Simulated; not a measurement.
## What a change of settings does to a run on YbO

Structure from Materials Project entry mp-1216 (possibly hypothetical), not relaxed further. The listed cell was then made from it by scaling, straining or moving an atom.

First run: DFT, LDA, all-electron LAPW, scalar-relativistic.

Command: `dft run input.yaml --threads 1 --pin off --max-ram 3072MiB --backend cpu --events-out ev --progress --plain --runs-dir out` The run took 58 s on 1 thread of Arm Neoverse V1, with other jobs on the host.

```yaml
crystal:
  lattice:
    - [0.0474906, 2.3982753, 2.3982753]
    - [2.3982753, 0.0474906, 2.3982753]
    - [2.3982753, 2.3982753, 0.0474906]
  atoms:
    - { symbol: Yb, position: [0.0, 0.0, 0.0] }
    - { symbol: O, position: [0.5, 0.5, 0.5] }
kpoints:
  mp_grid: { grid: [10, 10, 10] }
scf:
  occupations: { method: fermi_dirac, width: 0.01 }
hamiltonian:
  xc: lda
  pseudopotentials: { kind: all_electron, lapw: { basis_error: 0.0005 } }
output:
  forces: true
  stress: true
  eigenvalues: true
```

Result: converged; pressure -7.21 GPa; no gap on the k mesh; 13 SCF iterations.

Where the f shell is localised, expect the real compound to differ from this run without U.

Spin–orbit coupling is left out, though it moves levels of the heavy atoms by tenths of an eV or more.

The input is then changed:

```diff
@@ -8,5 +8,5 @@
     - { symbol: O, position: [0.5, 0.5, 0.5] }
 kpoints:
-  mp_grid: { grid: [10, 10, 10] }
+  mp_grid: { grid: [8, 8, 8] }
 scf:
   occupations: { method: fermi_dirac, width: 0.01 }
```

**Question.** Predict the outcome of the changed run.

**Answer.** It converged; energy at zero smearing 0.0 meV/atom from the first run; pressure -7.20 GPa; no gap on the k mesh; 13 SCF iterations.

The results part of its log:

```
SCF 1 converged in 13 iterations: F = -384348.916386 eV  dr2 = 8.90e-11
SCF converged after 13 iterations
Free energy (F): -384348.916386 eV
Harris-Foulkes:  -384348.916386 eV  (|F-HF|=2.33e-10)
Internal energy: -384348.915808 eV  (E = F + TS)
E sigma→0 (E₀):  -384348.916097 eV
Entropy (-TS):   -0.000578 eV (-0.289 meV/atom)
Fermi energy:    19.094303 eV
--- Per-component energies (eV) ---
  E_band       = -4166.563350
  E_kinetic    = 424669.047536
  E_xc         = -7989.399710
  E_electrostatic = -801028.563634  (all electrons and nuclei)
  E_smearing   = -0.000578  (= −TS)
  E_closure    = 0.000000  (closes the sum)
  E_atoms      = -384334.742017  (free atoms, spherical and without spin; not in F)
  Σ components = -384348.916386   (vs F -384348.916386, Δ=0.00e0)
  Basis errors (estimates in eV, not in F): energy 1.1e-4 per atom: plane waves 8.4e-5 (4.8e-5 summed), levels above the bands 1.2e-225, relativity 3.3e-9, radial functions 2.5e-5, core shells 2.8e-7; eigenvalues (radial functions only) 1.6e-6; not estimated: angular momenta, meshes, grids; target (lapw.basis_error) 5.0e-4; muffin-tin radii O 0.988 Å, Yb 1.387 Å
--- Forces (eV/Å), atoms counted from 1 ---
  atom   1  Yb     0.00000000    -0.00000000     0.00000000
  atom   2  O     -0.00000000     0.00000000     0.00000000
  max |Σ_I F_I| component: 1.84e-30 eV/Å
--- Stress (GPa, compression-positive) ---
       -7.198037      -1.690252      -1.690252
       -1.690252      -7.198037      -1.690252
       -1.690252      -1.690252      -7.198037
  P = ⅓ Tr σ = -7.1980 GPa (-71.980 kbar)
--- Band table (eV; the first three rows and the last of 65) ---
  k-point 0: bands = ["-484.3521", "-315.4322", "-315.4322", "-315.4296", "-155.7723", "-155.7723", "-155.7656", "-155.7656", "-155.7628", "-32.2414", "-4.2880", "-4.2583", "-4.2583", "-0.5639", "14.5821", "14.6706", "14.6706", "18.5394", "18.8951", "18.8951", "18.8966", "19.0224", "19.1432", "19.1515", "19.1515", "21.3602", "21.7856", "21.7856", "24.2273"]
  k-point 1: bands = ["-484.3521", "-315.4322", "-315.4322", "-315.4296", "-155.7723", "-155.7723", "-155.7656", "-155.7656", "-155.7628", "-32.2302", "-4.5604", "-4.2965", "-4.2749", "-0.2482", "14.0439", "14.3674", "14.4623", "18.5322", "18.8473", "18.8496", "18.8964", "19.0205", "19.0590", "19.0682", "19.9312", "21.6637", "21.8643", "22.2200", "24.7932"]
  k-point 2: bands = ["-484.3521", "-315.4322", "-315.4322", "-315.4296", "-155.7723", "-155.7723", "-155.7656", "-155.7656", "-155.7628", "-32.2032", "-5.1459", "-4.3245", "-4.3146", "0.3799", "12.9306", "13.8715", "14.0025", "18.5415", "18.7626", "18.7647", "18.8990", "18.9063", "18.9336", "18.9383", "21.7243", "21.8182", "22.9481", "23.3521", "26.1642"]
  k-point 64: bands = ["-484.3521", "-315.4322", "-315.4322", "-315.4296", "-155.7723", "-155.7723", "-155.7656", "-155.7656", "-155.7628", "-32.1763", "-5.7806", "-4.3325", "-4.3325", "1.1336", "11.6806", "13.4997", "13.4997", "18.5898", "18.6964", "18.6964", "18.8334", "18.8334", "18.8441", "18.9023", "22.3540", "24.5060", "24.9039", "24.9039", "28.9099"]
```
